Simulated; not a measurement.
# MoIr: properties of a relaxed candidate, part 2 of 4

The task, for MoIr: measure the bulk modulus from energies at several volumes.

DFT PBE, scalar-relativistic, plane waves, PAW. Earlier steps stand in the parts before.

## Step 4: The cell scaled to 1.03 of its volume

File input.yaml:

```yaml
crystal:
  lattice:
    - [4.4998084901, 0.0, 0.0]
    - [0.0, 2.8007215017, 0.0]
    - [0.0, 0.0, 4.8912768973]
  atoms:
    - { symbol: Mo, position: [0.25, 0.0, 0.1705048092] }
    - { symbol: Mo, position: [0.75, 0.0, 0.8294951908] }
    - { symbol: Ir, position: [0.25, 0.5, 0.6754333976] }
    - { symbol: Ir, position: [0.75, 0.5, 0.3245666024] }
basis:
  ecutwfc: 420
kpoints:
  mp_grid: { grid: [10, 16, 10] }
hamiltonian:
  xc: pbe
scf:
  occupations: { method: gaussian, width: 0.1 }
output:
  forces: true
  stress: true
  eigenvalues: true
relax:
  adjacent_minimum: "off"
  f_tol: 0.01
  max_steps: 30
  cell: { stress_tol: 0.1, fix: [volume] }
```

Started as:

```console
$ dft run input.yaml --threads 1 --pin off --max-ram 2560MiB --backend cpu --events-out ev --progress --plain --runs-dir out
```

Log:

```text
Warning: RAYON_NUM_THREADS=1 ignored (pool sized by the plan → 1); use --threads N
Engine: dft, x86_64-unknown-linux-gnu
Pseudopotentials: kind: paw
Pseudopotential: Mo, paw, valence charge 14, recommended cutoff 420 eV (normal), Mo.paw
Pseudopotential: Ir, paw, valence charge 17, recommended cutoff 420 eV (normal), Ir.paw
Functional definition: PBE
  parameter kappa = 0.804
  parameter beta = 0.06672455060314922
  exchange = pbe_x(kappa = kappa, mu = beta*pi^2/3)
  correlation = pbe_c(beta = beta)
Crystal: 4 atoms, lattice volume = 61.643 Å³
Basis set: ecut = 420 eV, 1203 PW (Γ), exchange–correlation on 64×40×72 points (8 copies of the dense FFT grid, shifted against one another)
Bands: 38, of which v1, the nominal top of the filled ones, is band 31 counted from 1 (30 counted from 0)
Symmetry: 8 space group operations
Space group: Pmma (ITA 51), of the structure as read, at distance tolerance 4.0e-5 Å
k-points: 324 of 1600
Non-local potential: Mo, projectors of the file, l = 0: 3, l = 1: 2, l = 2: 2, l = 3: 1
Non-local potential: Ir, projectors of the file, l = 0: 3, l = 1: 2, l = 2: 2, l = 3: 1
PAW form: soft (Blöchl's): semilocal exchange-correlation on the pseudo side does not see the compensation charge
PAW one-centre angular grid: Mo, 590 points (default); XC on 64 Gauss nodes
PAW one-centre angular grid: Ir, 590 points (default); XC on 64 Gauss nodes
Initial density: superposition of atomic densities (neutral atoms: chi_scale 0, normalization atom), corrected by the library's trained network
Initial wavefunctions: pseudopotential atomic-orbital guess
Functional: x = pbe(κ = 0.804, μ = 0.2195149727645171), c = pbe(β = 0.06672455060314922)
SCF iter   1: F=—  HF=-33783.954566 eV  |F-HF|=—  |Δ(HF+E_count)|=         —  Δρ=8.23e-3  dr2=3.10e-2  ethr=1.77e-3  ⟨swp⟩=5.3  Hψ=41170  notcnv=0
preconditioner: auto → Kerker (q_TF=auto, 2.731 Å⁻¹)  [metal: Δε(μ)=0.003 eV  Ē_g=5.222 eV  σ=0.100 eV  W_gap=0.01  n_scr=20 (ndim 8)  ℏωp=25.9 eV  f_vac=0.000  D(μ)=2.56/eV (n_scr^D=20)]
SCF iter   2: F=—  HF=-33783.958350 eV  |F-HF|=—  |Δ(HF+E_count)|=   3.78e-3  Δρ=4.71e-3  dr2=1.02e-2  ethr=5.00e-5  ⟨swp⟩=1.8  Hψ=16277  notcnv=0
SCF iter   3: F=—  HF=-33783.959542 eV  |F-HF|=—  |Δ(HF+E_count)|=   1.19e-3  Δρ=4.38e-4  dr2=8.61e-5  ethr=1.64e-5  ⟨swp⟩=2.3  Hψ=14939  notcnv=0
SCF iter   4: F=—  HF=-33783.959514 eV  |F-HF|=—  |Δ(HF+E_count)|=   2.87e-5  Δρ=9.34e-5  dr2=7.89e-6  ethr=1.39e-7  ⟨swp⟩=2.0  Hψ=17915  notcnv=0
SCF iter   5: F=—  HF=-33783.959513 eV  |F-HF|=—  |Δ(HF+E_count)|=   5.88e-7  Δρ=3.09e-5  dr2=5.57e-7  ethr=1.27e-8  ⟨swp⟩=1.7  Hψ=13273  notcnv=0
SCF iter   6: F=-33783.959513 eV  HF=-33783.959513 eV  |F-HF|=7.86e-9  |Δ(HF+E_count)|=  4.37e-10  Δρ=5.41e-6  dr2=2.13e-8  ethr=1.61e-10  ⟨swp⟩=7.3  Hψ=43633  notcnv=0
SCF 1 converged in 6 iterations: F = -33783.959513 eV  dr2 = 2.13e-8
relax step   1: F+E_penalty+E_count = -33783.95951297 eV  Δ(F+E_penalty+E_count) = +0.000e0 eV  max|allowed force component| = 4.966e-2 eV/Å  Δτ_max = 0.0000 Å  P = -8.567 GPa  Ω = 61.643 Å³  fix = [volume]  reactions: volume -8.567 GPa  (6 SCF iters, dr2 threshold 1.00e-7 eV, accepted)
Initial density: handed on by an earlier stage of this run
Initial wavefunctions: those handed on with the density
iter 1 solved again at ethr=1.07e-6 eV; its pass at ethr=3.10e-3 eV (dr2=6.64e-4 eV) is discarded
SCF iter   1: F=—  HF=-33783.959298 eV  |F-HF|=—  |Δ(HF+E_count)|=         —  Δρ=9.40e-4  dr2=7.17e-4  ethr=1.07e-6  ⟨swp⟩=2.9  Hψ=47486  notcnv=0
preconditioner: auto → Kerker (q_TF=auto, 2.731 Å⁻¹)  [metal: Δε(μ)=0.003 eV  Ē_g=5.243 eV  σ=0.100 eV  W_gap=0.02  n_scr=20 (ndim 8)  ℏωp=25.9 eV  f_vac=0.000  D(μ)=2.58/eV (n_scr^D=20)]
SCF iter   2: F=—  HF=-33783.959209 eV  |F-HF|=—  |Δ(HF+E_count)|=   8.82e-5  Δρ=5.63e-4  dr2=2.92e-4  ethr=1.07e-6  ⟨swp⟩=1.0  Hψ=12312  notcnv=0
SCF iter   3: F=—  HF=-33783.959141 eV  |F-HF|=—  |Δ(HF+E_count)|=   6.83e-5  Δρ=7.71e-5  dr2=8.14e-6  ethr=4.71e-7  ⟨swp⟩=2.0  Hψ=16913  notcnv=0
SCF iter   4: F=—  HF=-33783.959124 eV  |F-HF|=—  |Δ(HF+E_count)|=   1.77e-5  Δρ=2.41e-5  dr2=1.71e-7  ethr=1.31e-8  ⟨swp⟩=2.0  Hψ=17028  notcnv=0
iter 5 did not close the SCF: its close was put off for the readings that it lacked (scf_convergence_deferred on its scf_iter line)
SCF iter   5: F=-33783.959124 eV  HF=-33783.959124 eV  |F-HF|=1.95e-8  |Δ(HF+E_count)|=   5.01e-9  Δρ=5.34e-6  dr2=3.18e-8  ethr=2.75e-10  ⟨swp⟩=2.3  Hψ=19593  notcnv=0
SCF iter   6: F=-33783.959124 eV  HF=-33783.959124 eV  |F-HF|=5.31e-10  |Δ(HF+E_count)|=   6.12e-9  Δρ=1.16e-6  dr2=1.13e-9  ethr=5.13e-11  ⟨swp⟩=1.6  Hψ=32946  notcnv=0
SCF 2 converged in 6 iterations: F = -33783.959124 eV  dr2 = 1.13e-9
relax step   2: F+E_penalty+E_count = -33783.95912354 eV  Δ(F+E_penalty+E_count) = +3.894e-4 eV  max|allowed force component| = 7.829e-2 eV/Å  Δτ_max = 0.0085 Å  P = -8.452 GPa  Ω = 61.643 Å³  energy of the carried Pulay correction = +7.382e-18 eV  fix = [volume]  (6 SCF iters, dr2 threshold 1.98e-7 eV, rejected (line search))
iter 1 solved again at ethr=3.49e-7 eV; its pass at ethr=3.10e-3 eV (dr2=2.16e-4 eV) is discarded
SCF iter   1: F=—  HF=-33783.959832 eV  |F-HF|=—  |Δ(HF+E_count)|=         —  Δρ=6.10e-4  dr2=2.38e-4  ethr=3.49e-7  ⟨swp⟩=2.1  Hψ=46483  notcnv=0
preconditioner: auto → Kerker (q_TF=auto, 2.731 Å⁻¹)  [metal: Δε(μ)=0.005 eV  Ē_g=5.243 eV  σ=0.100 eV  W_gap=0.03  n_scr=20 (ndim 8)  ℏωp=25.9 eV  f_vac=0.000  D(μ)=2.57/eV (n_scr^D=20)]
SCF iter   2: F=—  HF=-33783.959804 eV  |F-HF|=—  |Δ(HF+E_count)|=   2.83e-5  Δρ=3.66e-4  dr2=9.69e-5  ethr=3.49e-7  ⟨swp⟩=1.0  Hψ=12312  notcnv=0
SCF iter   3: F=—  HF=-33783.959762 eV  |F-HF|=—  |Δ(HF+E_count)|=   4.19e-5  Δρ=4.57e-5  dr2=2.64e-6  ethr=1.56e-7  ⟨swp⟩=2.0  Hψ=16870  notcnv=0
SCF iter   4: F=—  HF=-33783.959758 eV  |F-HF|=—  |Δ(HF+E_count)|=   4.00e-6  Δρ=1.43e-5  dr2=7.11e-8  ethr=4.25e-9  ⟨swp⟩=2.0  Hψ=17088  notcnv=0
SCF iter   5: F=—  HF=-33783.959758 eV  |F-HF|=—  |Δ(HF+E_count)|=   1.14e-9  Δρ=3.06e-6  dr2=1.04e-8  ethr=1.15e-10  ⟨swp⟩=2.1  Hψ=20035  notcnv=0
SCF iter   6: F=—  HF=-33783.959758 eV  |F-HF|=—  |Δ(HF+E_count)|=   2.01e-9  Δρ=7.24e-7  dr2=3.35e-10  ethr=1.67e-11  ⟨swp⟩=2.0  Hψ=17127  notcnv=0
SCF iter   7: F=-33783.959758 eV  HF=-33783.959758 eV  |F-HF|=0.00e0  |Δ(HF+E_count)|=  2.91e-11  Δρ=1.43e-7  dr2=9.41e-12  ethr=1.00e-12  ⟨swp⟩=4.0  Hψ=38594  notcnv=0
SCF 3 converged in 7 iterations: F = -33783.959758 eV  dr2 = 9.41e-12
relax step   3: F+E_penalty+E_count = -33783.95975811 eV  Δ(F+E_penalty+E_count) = -2.451e-4 eV  max|allowed force component| = 3.670e-3 eV/Å  Δτ_max = 0.0031 Å  P = -8.523 GPa  Ω = 61.643 Å³  energy of the carried Pulay correction = +1.609e-15 eV  fix = [volume]  reactions: volume -8.523 GPa  (7 SCF iters, accepted)
Initial wavefunctions: pseudopotential atomic-orbital guess (no wavefunctions were taken with the density)
iter 1 solved again at ethr=5.86e-8 eV; its pass at ethr=3.10e-3 eV (dr2=3.63e-5 eV) is discarded
SCF iter   1: F=—  HF=-33783.959779 eV  |F-HF|=—  |Δ(HF+E_count)|=         —  Δρ=2.65e-6  dr2=7.72e-10  ethr=5.86e-8  ⟨swp⟩=3.0  Hψ=69908  notcnv=0
eigensolver tolerance schedule: the retry pair's looser diagonalisation over-reported the residual by 47033.94 of it (diagonalisation noise at 8.00 of the residual, at the tolerance the schedule requests for it); recorded, not acted on — ethr = c·dr2/N_el stays at c = 1.0e-1
preconditioner: auto → Kerker (q_TF=auto, 2.731 Å⁻¹)  [metal: Δε(μ)=0.006 eV  Ē_g=5.243 eV  σ=0.100 eV  W_gap=0.03  n_scr=20 (ndim 8)  ℏωp=25.9 eV  f_vac=0.000  D(μ)=2.57/eV (n_scr^D=20)]
SCF iter   2: F=—  HF=-33783.959757 eV  |F-HF|=—  |Δ(HF+E_count)|=   2.25e-5  Δρ=1.35e-6  dr2=1.91e-10  ethr=1.25e-12  ⟨swp⟩=3.2  Hψ=30095  notcnv=0
iter 3 did not close the SCF: its close was put off for the readings that it lacked (scf_convergence_deferred on its scf_iter line)
SCF iter   3: F=-33783.959757 eV  HF=-33783.959757 eV  |F-HF|=1.46e-11  |Δ(HF+E_count)|=  8.00e-11  Δρ=5.84e-7  dr2=3.46e-11  ethr=1.00e-12  ⟨swp⟩=1.0  Hψ=12312  notcnv=0
iter 4 did not close the SCF: its close was put off for the readings that it lacked (scf_convergence_deferred on its scf_iter line)
SCF iter   4: F=-33783.959757 eV  HF=-33783.959757 eV  |F-HF|=0.00e0  |Δ(HF+E_count)|=  1.46e-11  Δρ=5.47e-8  dr2=9.02e-13  ethr=1.00e-12  ⟨swp⟩=1.0  Hψ=12312  notcnv=0
iter 5 did not close the SCF: its close was put off for the readings that it lacked (scf_convergence_deferred on its scf_iter line)
SCF iter   5: F=-33783.959757 eV  HF=-33783.959757 eV  |F-HF|=7.28e-12  |Δ(HF+E_count)|=  7.28e-12  Δρ=9.06e-9  dr2=4.10e-14  ethr=1.00e-12  ⟨swp⟩=1.0  Hψ=12312  notcnv=0
iter 6 did not close the SCF: its close was put off for the readings that it lacked (scf_convergence_deferred on its scf_iter line)
SCF iter   6: F=-33783.959757 eV  HF=-33783.959757 eV  |F-HF|=7.28e-12  |Δ(HF+E_count)|=  7.28e-12  Δρ=3.07e-9  dr2=3.58e-15  ethr=1.00e-12  ⟨swp⟩=1.0  Hψ=12312  notcnv=0
SCF iter   7: F=-33783.959757 eV  HF=-33783.959757 eV  |F-HF|=7.28e-12  |Δ(HF+E_count)|=  7.28e-12  Δρ=1.20e-9  dr2=5.20e-16  ethr=1.00e-12  ⟨swp⟩=1.0  Hψ=25920  notcnv=0
SCF 4 converged in 7 iterations: F = -33783.959757 eV  dr2 = 5.20e-16
relax step   4: F+E_penalty+E_count = -33783.95975699 eV  Δ(F+E_penalty+E_count) = +1.119e-6 eV  max|allowed force component| = 3.671e-3 eV/Å  Δτ_max = 0.0000 Å  P = -8.523 GPa  Ω = 61.643 Å³  fix = [volume]  reactions: volume -8.523 GPa  stress off target by 2.08e-2 GPa on what of the cell is left free  SCF on the basis re-selected at this cell (its energy is not comparable with the rows above)  (7 SCF iters)
basis re-selected at this cell: Δ(F+E_penalty+E_count) = +1.119e-6 eV, ΔP = +0.000 GPa vs the last step (what re-selecting the basis moved, of the pressure what is left beyond the Pulay correction that the steps carried, after the strain that the cell walked since its last selection, with what the two solves' SCF thresholds leave and, on support functions, any second-order correction that the steps lacked; it is no measure of the basis error at this ecutwfc). This SCF's stress stands 2.08e-2 GPa from its target on what of the cell is left free (relax.cell.stress_tol is 1.00e-1 GPa) and its largest allowed force component is 3.67e-3 eV/Å (relax.f_tol is 1.00e-2 eV/Å): within both
SCF converged after 7 iterations
Free energy (F): -33783.959757 eV
Harris-Foulkes:  -33783.959757 eV  (|F-HF|=7.28e-12)
Internal energy: -33783.946930 eV  (E = F + TS)
E sigma→0 (E₀):  -33783.953343 eV
Entropy (-TS):   -0.012827 eV (-3.207 meV/atom)
Fermi energy:    21.958995 eV
--- Per-component energies (eV) ---
  E_band       = -350.192998
  E_kinetic    = 2121.023199
  E_local      = -3939.061858  (includes V_loc(G=0)·N_el)
  E_nonlocal   = 429.165220
  E_hartree    = 1422.732297
  E_xc         = -901.653160
  E_vxc        = -1056.521528  (∫ρ·V_xc dr)
  E_paw        = -24848.238579  (= ΣΔE_a)
  E_vpaw       = -750.262823  (= ΣTr[D̂ρ^β])
  E_aug_tail   = 0.000200  (compensation charges beyond the density's cutoff)
  E_ewald      = -8067.914248
  E_smearing   = -0.012827  (= −TS)
  E_closure    = 0.000000  (closes the sum)
  Σ components = -33783.959757   (vs F -33783.959757, Δ=0.00e0)
--- Forces (eV/Å), atoms counted from 1 ---
  atom   1  Mo     0.00000000    -0.00000000    -0.00367118
  atom   2  Mo     0.00000000     0.00000000     0.00367118
  atom   3  Ir     0.00000000    -0.00000000     0.00197196
  atom   4  Ir     0.00000000     0.00000000    -0.00197196
  max |Σ_I F_I| component: 0.00e0 eV/Å
--- Stress (GPa, compression-positive) ---
       -8.525684      -0.000000       0.000000
       -0.000000      -8.501904      -0.000000
        0.000000      -0.000000      -8.540452
  P = ⅓ Tr σ = -8.5227 GPa (-85.227 kbar)
--- Band table (eV; the first three rows and the last of 324) ---
  k-point 0: bands = ["-70.1614", "-70.1492", "-38.9942", "-38.9089", "-27.1126", "-27.0544", "-26.9681", "-26.9499", "-26.8944", "-26.8710", "-13.2310", "-13.1641", "-12.9387", "-12.7714", "-12.6456", "-12.5789", "13.3485", "15.7040", "16.2416", "16.6889", "16.7668", "19.4390", "19.6083", "19.7756", "19.8088", "20.3266", "20.4910", "20.6478", "20.8203", "20.8902", "21.1710", "21.6963", "22.8683", "24.0127", "24.5207", "24.6772", "25.0507", "25.3010"]
  k-point 1: bands = ["-70.1614", "-70.1493", "-38.9943", "-38.9090", "-27.1123", "-27.0537", "-26.9678", "-26.9502", "-26.8943", "-26.8711", "-13.2308", "-13.1647", "-12.9419", "-12.7716", "-12.6459", "-12.5790", "13.4352", "15.7523", "16.2799", "16.6999", "16.8317", "19.4229", "19.4642", "19.8401", "19.9118", "20.3012", "20.5447", "20.5574", "20.7807", "20.7969", "21.1566", "21.6214", "22.3910", "24.5303", "24.5474", "24.6386", "24.9056", "25.3062"]
  k-point 2: bands = ["-70.1614", "-70.1493", "-38.9944", "-38.9092", "-27.1116", "-27.0519", "-26.9670", "-26.9509", "-26.8941", "-26.8713", "-13.2305", "-13.1662", "-12.9503", "-12.7723", "-12.6465", "-12.5790", "13.6863", "15.8591", "16.3923", "16.7357", "17.0233", "19.0848", "19.5377", "19.9965", "20.0265", "20.1597", "20.2764", "20.6702", "20.6722", "20.6951", "21.0808", "21.3599", "21.8984", "24.1919", "24.5365", "24.5544", "24.6660", "25.3200"]
  k-point 323: bands = ["-70.1411", "-70.1411", "-38.8682", "-38.8682", "-27.1851", "-27.1851", "-27.0633", "-27.0633", "-26.9166", "-26.9166", "-13.3479", "-13.3479", "-13.1428", "-13.1428", "-12.7512", "-12.7512", "16.0114", "16.0114", "16.2603", "16.2603", "17.7880", "17.7880", "17.8892", "17.8892", "20.9110", "20.9110", "22.2195", "22.2195", "22.4945", "22.4945", "23.1384", "23.1384", "23.8368", "23.8368", "25.0830", "25.0830", "25.6432", "25.6432"]
--- Relaxed structure (3 steps of the walk, 2 accepted, 1 SCFs on fresh bases) ---
  F+E_penalty+E_count = -33783.95975699 eV   max|allowed force component| = 3.671e-3 eV/Å   (the final SCF, on the basis selected at the relaxed cell)
  cell:  # Å, volume = 61.6433 Å³
    - [4.4962617810791246, 0.0, 0.0]
    - [0.0, 2.8005908763843648, 0.0]
    - [0.0, 0.0, 4.8953635184844355]
  atoms:
    - { symbol: Mo, position: [0.25, 0.0, 0.17056546172331966] }
    - { symbol: Mo, position: [0.7499999999999999, 0.0, 0.8294345382766806] }
    - { symbol: Ir, position: [0.25, 0.49999999999999994, 0.6760759410577808] }
    - { symbol: Ir, position: [0.7499999999999999, 0.49999999999999994, 0.3239240589422193] }
```

Run time: 5.7 min. Hardware: 1 thread of Intel Xeon at 2.50GHz (Skylake/Cascade Lake), shared host; peak memory 0.79 GiB.

Step by step:

| step | E - E(step 1) (eV/cell) | largest force component (eV/Å) | pressure (GPa) | volume (Å³) |
| --- | --- | --- | --- | --- |
| 1 | 0.0000 | 0.0497 | -8.57 | 61.64 |
| 2 | 0.0004 | 0.0783 | -8.45 | 61.64 |
| 3 | -0.0002 | 0.0037 | -8.52 | 61.64 |
| 4 | -0.0002 | 0.0037 | -8.52 | 61.64 |

Step 1 is the start. Step 4 repeats the geometry before it on a plane-wave basis chosen anew for that cell, so its energy need not be comparable with the rows above. Step 2 was tried and not accepted.

|  | before | after | change |
| --- | --- | --- | --- |
| a (Å) | 4.500 | 4.496 | -0.1 % |
| b (Å) | 2.801 | 2.801 | 0.0 % |
| c (Å) | 4.891 | 4.895 | +0.1 % |
| volume (Å³/atom) | 15.41 | 15.41 | 0.0 % |
| shortest distance (Å) | 2.755 | 2.753 | -0.1 % |
| space group (0.01 Å) | Pmma | Pmma | same |

The run keeps the 8 symmetry operations of the start, so it could not have lowered the symmetry.

## Step 5: A run with other settings

File input.yaml:

```yaml
crystal:
  lattice:
    - [4.4962617811, 0.0, 0.0]
    - [0.0, 2.8005908764, 0.0]
    - [0.0, 0.0, 4.8953635185]
  atoms:
    - { symbol: Mo, position: [0.25, 0.0, 0.1705654617] }
    - { symbol: Mo, position: [0.75, 0.0, 0.8294345383] }
    - { symbol: Ir, position: [0.25, 0.5, 0.6760759411] }
    - { symbol: Ir, position: [0.75, 0.5, 0.3239240589] }
basis:
  ecutwfc: 420
kpoints:
  mp_grid: { grid: [10, 16, 10] }
hamiltonian:
  xc: pbe
scf:
  occupations: { method: gaussian, width: 0.1 }
  max_iter: 75
output:
  forces: true
  eigenvalues: true
  stress: true
total_charge: -6
```

Started as:

```console
$ dft run input.yaml --threads 1 --pin off --max-ram 2560MiB --backend cpu --events-out ev --progress --plain --runs-dir out
```

Log, cut to the lines that bear on the results:

```text
Warning: RAYON_NUM_THREADS=1 ignored (pool sized by the plan → 1); use --threads N
[...]
[... 4 set-up lines as earlier in the session ...]
[...]
Crystal: 4 atoms, lattice volume = 61.643 Å³
[...]
--- Forces (eV/Å), atoms counted from 1 ---
  atom   1  Mo     0.00000000     0.00000000    -0.47139084
  atom   2  Mo     0.00000000     0.00000000     0.47139084
  atom   3  Ir     0.00000000     0.00000000    -0.60541471
  atom   4  Ir     0.00000000     0.00000000     0.60541471
[...]
--- Stress (GPa, compression-positive) ---
      -30.927776       0.000000       0.000000
        0.000000     -28.889457       0.000000
        0.000000       0.000000     -42.610104
  P = ⅓ Tr σ = -34.1424 GPa (-341.424 kbar)
--- Band table (eV; the first three rows and the last of 324) ---
[...]
```

Wall time 83 s (1 thread of Intel Xeon at 2.50GHz (Skylake/Cascade Lake), shared host); peak memory 0.78 GiB.

## Step 6: A look at that input

The run converged and reported no error. It gives a pressure of -34 GPa, far from the sound run.

Look at the input: total_charge is -6. The typed charge changes the electron count, so this is no longer the system that was meant.

The way back: delete total_charge (the default then holds).

```tsv
run	ending	energy change	pressure (GPa)	gap (eV)	force (eV/Å)	cycles	time
step 4	converged	-	-8.5	0.00	0.00	-	5.7 min
altered	converged	not comparable	-34.1	0.00	0.61	9	83 s
```

After a change of charge the difference of the totals has no physical meaning; the pressure goes from -8.5 to -34.1 GPa and the largest force goes from 0.00 to 0.61 eV/Å. A charged periodic cell is neutralised by a uniform background, so its energy and pressure also depend on the cell's size.

(Continued in part 3 of 4.)
